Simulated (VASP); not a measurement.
MoPt:

```xyz
2
Lattice="2.8215 0.0000 0.0000 -1.4107 2.4435 0.0000 0.0000 0.0000 4.5271" Properties=species:S:1:pos:R:3 pbc="T T T"
Pt    0.0000    1.6290    2.2635
Mo    1.4107    0.8145    0.0000
```

The cell comes from a database or a generator and needn't be the stable form of this composition.

| Quantity | Value |
| --- | --- |
| Program | VASP 6.6.1 |
| Task | relaxation of cell and atoms |
| Functional | LDA |
| Potentials or basis | VASP PAW LDA potentials, release 64 (Pt, Mo_sv) |
| Cutoff | 600 eV |
| k mesh | 10 × 10 × 6 |
| Occupations | fermi-dirac, width 0.05 eV |
| Spin | no spin polarisation |

At the start: pressure -15.0 GPa; volume 15.61 Å³/atom.

Q: Where does the relaxation end?

A: Over 7 steps the energy falls by 43.4 meV/atom and the volume is 14.75 Å³/atom (-5.5 %); space group P-6m2 (No. 187, to 0.05 Å).

Step by step:
```tsv
step	energy change (eV)	largest force (eV/Å)	pressure (GPa)	volume (Å³)
1	0.0000	0.0000	-15.03	31.21
2	0.8112	0.0000	75.21	25.05
3	-0.0846	0.0000	-0.98	29.62
4	-0.0850	0.0000	-0.09	29.54
5	-0.0850	0.0000	0.26	29.50
6	-0.0863	0.0000	0.11	29.50
7	-0.0868	0.0000	0.14	29.50
```

Final structure:
```xyz
2
Lattice="2.7573 0.0000 0.0000 -1.3787 2.3879 0.0000 0.0000 0.0000 4.4812" Properties=species:S:1:pos:R:3 pbc="T T T"
Pt    0.0000    1.5919    2.2406
Mo    1.3787    0.7960    0.0000
```

Cost: the LDA cell relaxation behind this (2 atoms in its input) needed 1.8 min (wall time) on one MPI rank of Intel Xeon Platinum 8259CL (Skylake/Cascade Lake). Launch command: `mpirun -np 1 vasp_std > vasp.out`. The host was shared, so the time is rough.
